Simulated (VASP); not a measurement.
# HfPbO3 (Pm-3m) in VASP: reference runs, part 2 of 2

VASP 6.6.1. The steps go on from the part before.

### 3 Single point, PBE (atoms moved at random, drawn with an rms of 0.05 Å)

Contents of INCAR:

```
PREC = Accurate ; ENCUT = 520
EDIFF = 1E-7 ; ISMEAR = -1
SIGMA = 0.05 ; LREAL = False
LASPH = True ; NELM = 100
ALGO = Normal ; ISIF = 2
LWAVE = False ; LCHARG = False
GGA = PE ; NBANDS = 29
```

Contents of KPOINTS:

```
regular mesh
0
Gamma
  7 7 7
```

Contents of POSCAR:

```
HfPbO3
1.0
    4.1554810000      0.0000000000      0.0000000000
    0.0000000000      4.1554810000      0.0000000000
    0.0000000000      0.0000000000      4.1554810000
Pb Hf O
1 1 3
Direct
   -0.0103000000     -0.0012810000     -0.0068360000
    0.5097820000      0.5009820000      0.4981210000
    0.5049420000      0.5029230000     -0.0040280000
    0.5069580000     -0.0008950000      0.4939380000
   -0.0053500000      0.5087060000      0.5008360000
```

Potentials or basis: VASP PAW PBE potentials, release 64 (Pb_d, Hf_pv, O).

The run is started by

```console
$ cat potpaw_PBE.64/Pb_d/POTCAR potpaw_PBE.64/Hf_pv/POTCAR potpaw_PBE.64/O/POTCAR > POTCAR
$ mpirun -np 1 vasp_std > vasp.out
```

OUTCAR:

```text
PREC = Accurate
   ENCUT = 520
   EDIFF = 1E-7
   ISMEAR = -1
   LREAL = False
   LASPH = True
   NELM = 100
   ISIF = 2
   GGA = PE

 ion  position               nearest neighbor table
   1  0.990  0.999  0.993-   3 2.88   4 2.89   5 2.89   4 2.89   3 2.91   5 2.93   5 2.95   3 2.97
                             4 2.99   5 2.99   4 2.99   3 3.00   2 3.53   2 3.54   2 3.56   2 3.57
   2  0.510  0.501  0.498-   5 2.02   3 2.07   4 2.07   4 2.09   3 2.09   5 2.14   1 3.53   1 3.54
                             1 3.56   1 3.57   1 3.63   1 3.64   1 3.65   1 3.66
   3  0.505  0.503  0.996-   2 2.07   2 2.09   1 2.88   1 2.91   1 2.97   1 3.00
   4  0.507  0.999  0.494-   2 2.07   2 2.09   1 2.89   1 2.89   1 2.99   1 2.99
   5  0.995  0.509  0.501-   2 2.02   2 2.14   1 2.89   1 2.93   1 2.95   1 2.99

  LATTYP: Found a simple cubic cell.
 ALAT       =     4.1554810000

  Lattice vectors:

 A1 = (   4.1554810000,   0.0000000000,   0.0000000000)
 A2 = (   0.0000000000,   4.1554810000,   0.0000000000)
 A3 = (   0.0000000000,   0.0000000000,   4.1554810000)

Analysis of symmetry for initial positions (statically):
=====================================================================
 Subroutine PRICEL returns:
 Original cell was already a primitive cell.

[... 205 lines left out ...]
 fundamental gap:      2.7020364785
 Fermi energy:         5.0695391685

 k-point     1 :       0.0000    0.0000    0.0000
  band No.  band energies     occupation
      1     -24.7626      2.00000
      2     -24.7471      2.00000
      3     -24.7471      2.00000
      4     -13.0474      2.00000
      5     -12.3846      2.00000
      6     -12.3814      2.00000
[... 1269 lines left out ...]
     28      12.9696      0.00000
     29      14.7465      0.00000

 [... further k-points ...]

------------------------ aborting loop because EDIFF is reached ----------------------------------------

  FORCE on cell =-STRESS in cart. coord.  units (eV):
  Direction    XX          YY          ZZ          XY          YZ          ZX
  --------------------------------------------------------------------------------------
  -------------------------------------------------------------------------------------
  Total        0.2201920     -0.0669094     -0.0774393     -0.0089967     -0.0042249      0.0040710
  in kB        4.9164108     -1.4939412     -1.7290524     -0.2008758     -0.0943340      0.0908973
  external PRESSURE =       0.5644724 kB  Pullay stress =       0.0000000 kB

 VOLUME and BASIS-vectors are now :
 -----------------------------------------------------------------------------
  energy-cutoff  :      520.00
  volume of cell :       71.76
      direct lattice vectors                 reciprocal lattice vectors
     4.155481000  0.000000000  0.000000000     0.240646029  0.000000000  0.000000000
     0.000000000  4.155481000  0.000000000     0.000000000  0.240646029  0.000000000
     0.000000000  0.000000000  4.155481000     0.000000000  0.000000000  0.240646029

 POSITION                                       TOTAL-FORCE (eV/Angst)
 -----------------------------------------------------------------------------------
      4.11268      4.15016      4.12707        -0.026604     -0.080250     -0.004436
      2.11839      2.08182      2.06993        -0.706969     -0.083458     -0.119891
      2.09828      2.08989      4.13874        -0.038628     -0.032790      0.103029
      2.10665      4.15176      2.05255        -0.048974      0.255870      0.027230
      4.13325      2.11392      2.08121         0.821175     -0.059371     -0.005932
 -----------------------------------------------------------------------------------
    total drift:                                0.000293     -0.000132      0.000049

  FREE ENERGIE OF THE ION-ELECTRON SYSTEM (eV)
  ---------------------------------------------------
  free  energy   TOTEN  =       -41.0636437226 eV

  energy  without entropy=      -41.0636437225  energy(sigma->0) =      -41.06364372
```

OSZICAR:

```text
N       E                     dE             d eps       ncg     rms          rms(c)
DAV:   1     0.425937642916E+03    0.42594E+03   -0.21778E+04  9992   0.161E+03
DAV:   2    -0.131077057342E+01   -0.42725E+03   -0.40328E+03 11037   0.445E+02
DAV:   3    -0.474576833831E+02   -0.46147E+02   -0.45248E+02 12209   0.146E+02
DAV:   4    -0.491025560506E+02   -0.16449E+01   -0.16397E+01 11826   0.285E+01
DAV:   5    -0.491606362797E+02   -0.58080E-01   -0.58063E-01 13286   0.543E+00    0.618E+01
DAV:   6    -0.412977607974E+02    0.78629E+01   -0.36957E+01 12738   0.365E+01    0.508E+01
DAV:   7    -0.411257247276E+02    0.17204E+00   -0.27339E+00 11428   0.965E+00    0.329E+01
DAV:   8    -0.410839896844E+02    0.41735E-01   -0.37488E-01 13178   0.642E+00    0.990E+00
DAV:   9    -0.410632928209E+02    0.20697E-01   -0.97199E-02 12835   0.217E+00    0.194E+00
DAV:  10    -0.410634200517E+02   -0.12723E-03   -0.31172E-03 14582   0.762E-01    0.803E-01
DAV:  11    -0.410636402172E+02   -0.22017E-03   -0.81673E-04 14195   0.331E-01    0.672E-02
DAV:  12    -0.410636423892E+02   -0.21720E-05   -0.10371E-04 14663   0.139E-01    0.383E-02
DAV:  13    -0.410636436353E+02   -0.12461E-05   -0.74991E-06 14046   0.303E-02    0.575E-03
DAV:  14    -0.410636438102E+02   -0.17490E-06   -0.78670E-07 12455   0.644E-03    0.698E-03
DAV:  15    -0.410636437226E+02    0.87597E-07   -0.19828E-07 10219   0.346E-03
   1 F= -.41063644E+02 E0= -.41063644E+02  d E =-.767379E-10
```

stdout:

```text
POSCAR found type information on POSCAR PbHfO
 POSCAR found :  3 types and       5 ions
 scaLAPACK will be used
 LDA part: xc-table for (Slater+PW92), standard interpolation
 POSCAR, INCAR and KPOINTS ok, starting setup
 FFT: planning ... GRIDC
 FFT: planning ... GRID_SOFT
 FFT: planning ... GRID
 WAVECAR not read
 entering main loop
```

Results:

| Quantity | Value |
| --- | --- |
| Free energy | -41.0636 eV |
| Pressure | 0.1 GPa |
| Largest force | 0.823 eV/Å |
| Band gap on the k mesh | 2.70 eV, indirect (least direct gap 2.84 eV) |

Forces on the atoms (eV/Å):
```
Pb  -0.027 -0.080 -0.004
Hf  -0.707 -0.083 -0.120
O   -0.039 -0.033  0.103
O   -0.049  0.256  0.027
O    0.821 -0.059 -0.006
```

Caveat: spin-orbit coupling is left out, which as a rule narrows the gap of such compounds by several tenths of an eV; an odd mesh through Γ misses points on the zone boundary, where band edges often lie.
